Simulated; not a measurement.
Input file:

```yaml
crystal:
  lattice:
    - [6.231973, -5.77182, 0.125832]
    - [-6.282952, -5.8228, 0.185746]
    - [0.047654, 0.247819, -9.138619]
  atoms:
    - { symbol: Ge, position: [0.9785890297, 0.4681704938, 0.9869515535] }
    - { symbol: Ge, position: [0.4785134822, 0.4681489521, 0.4869587347] }
    - { symbol: Ge, position: [0.4977471901, 0.0013086284, 0.0008214675] }
    - { symbol: Ge, position: [0.997672471, 0.0013307456, 0.5009305849] }
    - { symbol: Ge, position: [0.2946998658, 0.2812814771, 0.2927852111] }
    - { symbol: Ge, position: [0.7947329541, 0.2814139636, 0.7927530632] }
    - { symbol: Ge, position: [0.7301006315, 0.7418035858, 0.2335185824] }
    - { symbol: Ge, position: [0.2300503995, 0.7417100073, 0.7334830902] }
    - { symbol: Se, position: [0.2482414365, 0.019817907, 0.3824337804] }
    - { symbol: Se, position: [0.748399, 0.0199645285, 0.8824732552] }
    - { symbol: Se, position: [0.7285722355, 0.5089358466, 0.3690536474] }
    - { symbol: Se, position: [0.228643221, 0.5088962663, 0.8691100431] }
    - { symbol: Se, position: [0.0226844163, 0.2442807683, 0.6434647727] }
    - { symbol: Se, position: [0.5227468501, 0.2440965041, 0.1435588181] }
    - { symbol: Se, position: [0.4550223135, 0.7315892893, 0.5815631556] }
    - { symbol: Se, position: [0.9551455689, 0.7315886451, 0.0816673571] }
    - { symbol: Se, position: [0.2562087429, 0.9927791314, 0.8604834281] }
    - { symbol: Se, position: [0.7561219058, 0.9928467434, 0.3605672523] }
    - { symbol: Se, position: [0.0361765795, 0.2760875304, 0.1654720073] }
    - { symbol: Se, position: [0.5360778643, 0.2761994719, 0.6656107821] }
    - { symbol: Se, position: [0.4813020747, 0.748689586, 0.1069827095] }
    - { symbol: Se, position: [0.981165639, 0.7487755726, 0.6071567197] }
basis:
  ecutwfc: 420
kpoints:
  mp_grid: { grid: [3, 3, 3] }
hamiltonian:
  xc: pbe
scf:
  occupations: { method: gaussian, width: 0.02 }
  n_extra_bands: 11
output:
  forces: true
  stress: true
  eigenvalues: true
  populations: true
  dos:
    method: { smearing: { sigma: 0.1, scheme: gaussian } }
    projected: true
    de: 0.02
  write_density: true
  write_potential: true
  elf: true
  volumetric_format: npy
```

Run as
```bash
dft run input.yaml --threads 4 --pin off --max-ram 9216MiB --backend cpu --events-out ev --progress --plain --runs-dir out
```

All numbers below come from an electronic-structure code, DFT PBE, scalar-relativistic, plane waves, PAW.

From the run's log, abridged (iterations and final results):

```
SCF iter   1: F=—  HF=-110930.984783 eV  |F-HF|=—  |Δ(HF+E_count)|=         —  Δρ=2.05e-3  dr2=5.68e-2  ethr=1.77e-3  ⟨swp⟩=6.0  Hψ=9607  notcnv=0
SCF iter   2: F=—  HF=-110930.971287 eV  |F-HF|=—  |Δ(HF+E_count)|=   1.35e-2  Δρ=1.10e-3  dr2=1.40e-2  ethr=1.69e-5  ⟨swp⟩=2.0  Hψ=4590  notcnv=0  defer=72
SCF iter   3: F=—  HF=-110930.969977 eV  |F-HF|=—  |Δ(HF+E_count)|=   1.31e-3  Δρ=3.71e-4  dr2=1.06e-3  ethr=4.15e-6  ⟨swp⟩=2.0  Hψ=3888  notcnv=0  defer=72
SCF iter   4: F=—  HF=-110930.969429 eV  |F-HF|=—  |Δ(HF+E_count)|=   5.48e-4  Δρ=1.54e-4  dr2=2.68e-4  ethr=3.16e-7  ⟨swp⟩=2.0  Hψ=3806  notcnv=0  defer=72
SCF iter   5: F=—  HF=-110930.969506 eV  |F-HF|=—  |Δ(HF+E_count)|=   7.70e-5  Δρ=5.37e-5  dr2=3.44e-5  ethr=7.97e-8  ⟨swp⟩=2.0  Hψ=3219  notcnv=0  defer=72
SCF iter   6: F=—  HF=-110930.969692 eV  |F-HF|=—  |Δ(HF+E_count)|=   1.86e-4  Δρ=2.14e-5  dr2=4.95e-6  ethr=1.02e-8  ⟨swp⟩=2.0  Hψ=4786  notcnv=0  defer=72
SCF iter   7: F=—  HF=-110930.969695 eV  |F-HF|=—  |Δ(HF+E_count)|=   3.18e-6  Δρ=8.15e-6  dr2=7.96e-7  ethr=1.47e-9  ⟨swp⟩=2.0  Hψ=4786  notcnv=0  defer=72
SCF iter   8: F=—  HF=-110930.969696 eV  |F-HF|=—  |Δ(HF+E_count)|=   8.57e-7  Δρ=2.82e-6  dr2=1.01e-7  ethr=2.37e-10  ⟨swp⟩=2.0  Hψ=4786  notcnv=0  defer=72
SCF iter   9: F=-110930.969696 eV  HF=-110930.969696 eV  |F-HF|=3.17e-9  |Δ(HF+E_count)|=   1.57e-7  Δρ=1.37e-6  dr2=2.21e-8  ethr=2.98e-11  ⟨swp⟩=11.6  Hψ=16972  notcnv=0
SCF 1 converged in 9 iterations: F = -110930.969696 eV  dr2 = 2.21e-8
SCF converged after 9 iterations
Free energy (F): -110930.969696 eV
Harris-Foulkes:  -110930.969696 eV  (|F-HF|=3.17e-9)
Internal energy: -110930.969696 eV  (E = F + TS)
E sigma→0 (E₀):  -110930.969696 eV
Fermi energy:    5.180073 eV
--- Per-component energies (eV) ---
  E_band       = -7548.262646
  E_kinetic    = 2527.738429
  E_local      = -62637.895377  (includes V_loc(G=0)·N_el)
  E_nonlocal   = -4987.114225
  E_hartree    = 29432.566893
  E_xc         = -2050.896902
  E_vxc        = -1873.688018  (∫ρ·V_xc dr)
  E_paw        = -42920.048171  (= ΣΔE_a)
  E_vpaw       = 557.571131  (= ΣTr[D̂ρ^β])
  E_aug_tail   = -0.005706  (compensation charges beyond the density's cutoff)
  E_ewald      = -30295.314637
  E_smearing   =  0.000000  (= −TS)
--- Forces (eV/Å), atoms counted from 1 ---
  atom   1  Ge    -0.00022461     0.00962301    -0.02209547
  atom   2  Ge     0.00188145     0.00783405    -0.01993117
  atom   3  Ge    -0.00091827    -0.00922578     0.00594442
  atom   4  Ge    -0.00430519    -0.01122182     0.00877962
  atom   5  Ge     0.00340269    -0.00403384     0.01304694
  atom   6  Ge     0.00164288    -0.00101995     0.01136678
  atom   7  Ge     0.00635595    -0.01085010     0.00242106
  atom   8  Ge     0.00748425    -0.01273077    -0.00010182
  atom   9  Se    -0.00464800    -0.00242064    -0.00170459
  atom  10  Se    -0.00438367    -0.00169004    -0.00125320
  atom  11  Se    -0.00995219     0.00766634    -0.00235340
  atom  12  Se    -0.01145565     0.00506757     0.00011822
  atom  13  Se     0.01263065     0.01890781    -0.00065441
  atom  14  Se     0.00889750     0.01799510    -0.00238451
  atom  15  Se    -0.00475662     0.00713207     0.01715510
  atom  16  Se    -0.00490898     0.00632516     0.01613695
  atom  17  Se    -0.00066621    -0.00917362    -0.01512812
  atom  18  Se     0.00222343    -0.00970579    -0.01601119
  atom  19  Se    -0.00055921    -0.00557180     0.00877555
  atom  20  Se     0.00118308    -0.00803888     0.00894595
  atom  21  Se     0.00014302     0.00131916    -0.00549620
  atom  22  Se     0.00095636     0.00384101    -0.00558078
--- Stress (GPa, compression-positive) ---
        0.010011       0.003016       0.031488
        0.003016      -0.002062      -0.002027
        0.031488      -0.002027      -0.035834
  P = ⅓ Tr σ = -0.0093 GPa (-0.093 kbar)
--- Band table (eV; the first three rows and the last of 14) ---
  k-point 0: bands = ["-42.3199", "-42.3190", "-42.3172", "-42.3162", "-42.3095", "-42.3089", "-42.3073", "-42.3067", "-42.3040", "-42.3026", "-42.3025", "-42.3011", "-42.2713", "-42.2708", "-42.2706", "-42.2701", "-42.2696", "-42.2693", "-42.2690", "-42.2688", "-42.2641", "-42.2637", "-42.2552", "-42.2547", "-42.2438", "-42.2432", "-42.2363", "-42.2356", "-42.1864", "-42.1855", "-42.1598", "-42.1592", "-42.1500", "-42.1486", "-42.1282", "-42.1273", "-42.1257", "-42.1253", "-42.1200", "-42.1198", "-42.1197", "-42.1193", "-42.1109", "-42.1103", "-42.1053", "-42.1047", "-42.1029", "-42.1024", "-42.1018", "-42.1009", "-42.0762", "-42.0758", "-42.0742", "-42.0736", "-42.0686", "-42.0678", "-42.0 ...
  k-point 1: bands = ["-42.3199", "-42.3190", "-42.3172", "-42.3162", "-42.3095", "-42.3089", "-42.3073", "-42.3067", "-42.3040", "-42.3026", "-42.3025", "-42.3011", "-42.2713", "-42.2708", "-42.2706", "-42.2701", "-42.2696", "-42.2693", "-42.2690", "-42.2688", "-42.2641", "-42.2637", "-42.2552", "-42.2547", "-42.2438", "-42.2432", "-42.2363", "-42.2356", "-42.1864", "-42.1855", "-42.1598", "-42.1592", "-42.1500", "-42.1486", "-42.1282", "-42.1273", "-42.1257", "-42.1253", "-42.1200", "-42.1198", "-42.1197", "-42.1193", "-42.1109", "-42.1103", "-42.1053", "-42.1047", "-42.1029", "-42.1024", "-42.1018", "-42.1009", "-42.0762", "-42.0758", "-42.0742", "-42.0736", "-42.0686", "-42.0678", "-42.0 ...
  k-point 2: bands = ["-42.3199", "-42.3190", "-42.3172", "-42.3162", "-42.3095", "-42.3089", "-42.3073", "-42.3067", "-42.3040", "-42.3026", "-42.3025", "-42.3011", "-42.2713", "-42.2708", "-42.2706", "-42.2701", "-42.2696", "-42.2693", "-42.2690", "-42.2688", "-42.2641", "-42.2637", "-42.2552", "-42.2547", "-42.2438", "-42.2432", "-42.2363", "-42.2356", "-42.1864", "-42.1855", "-42.1598", "-42.1592", "-42.1500", "-42.1486", "-42.1282", "-42.1273", "-42.1257", "-42.1253", "-42.1200", "-42.1198", "-42.1197", "-42.1193", "-42.1109", "-42.1103", "-42.1053", "-42.1047", "-42.1029", "-42.1024", "-42.1018", "-42.1009", "-42.0762", "-42.0758", "-42.0742", "-42.0736", "-42.0686", "-42.0678", "-42.0 ...
  k-point 13: bands = ["-42.3199", "-42.3190", "-42.3172", "-42.3162", "-42.3095", "-42.3089", "-42.3073", "-42.3067", "-42.3040", "-42.3026", "-42.3025", "-42.3011", "-42.2713", "-42.2708", "-42.2706", "-42.2701", "-42.2696", "-42.2693", "-42.2690", "-42.2688", "-42.2641", "-42.2637", "-42.2552", "-42.2547", "-42.2438", "-42.2432", "-42.2363", "-42.2356", "-42.1864", "-42.1855", "-42.1598", "-42.1592", "-42.1500", "-42.1486", "-42.1282", "-42.1273", "-42.1257", "-42.1253", "-42.1200", "-42.1198", "-42.1197", "-42.1193", "-42.1109", "-42.1103", "-42.1053", "-42.1047", "-42.1029", "-42.1024", "-42.1018", "-42.1009", "-42.0762", "-42.0758", "-42.0742", "-42.0736", "-42.0686", "-42.0678", "-42. ...
--- Löwdin populations: 22 sites ---
  site symbol q [e]
     0     Ge     13.6831
     1     Ge     13.6831
     2     Ge     13.5744
     3     Ge     13.5744
     4     Ge     13.6911
     5     Ge     13.6910
     6     Ge     13.5745
     7     Ge     13.5745
     8     Se     16.1337
     9     Se     16.1339
    10     Se     16.1230
    11     Se     16.1227
    12     Se     16.1638
    13     Se     16.1638
    14     Se     16.1278
    15     Se     16.1279
    16     Se     16.1333
    17     Se     16.1332
    18     Se     16.1409
    19     Se     16.1409
    20     Se     16.1550
    21     Se     16.1548
  spilling = 0.002974 (of n_electrons = 336.000000)
```

The calculation finished and met its thresholds.

Time: 2.2 min on 4 threads of Arm Neoverse V1 (shared host), peak memory 3.1 GiB.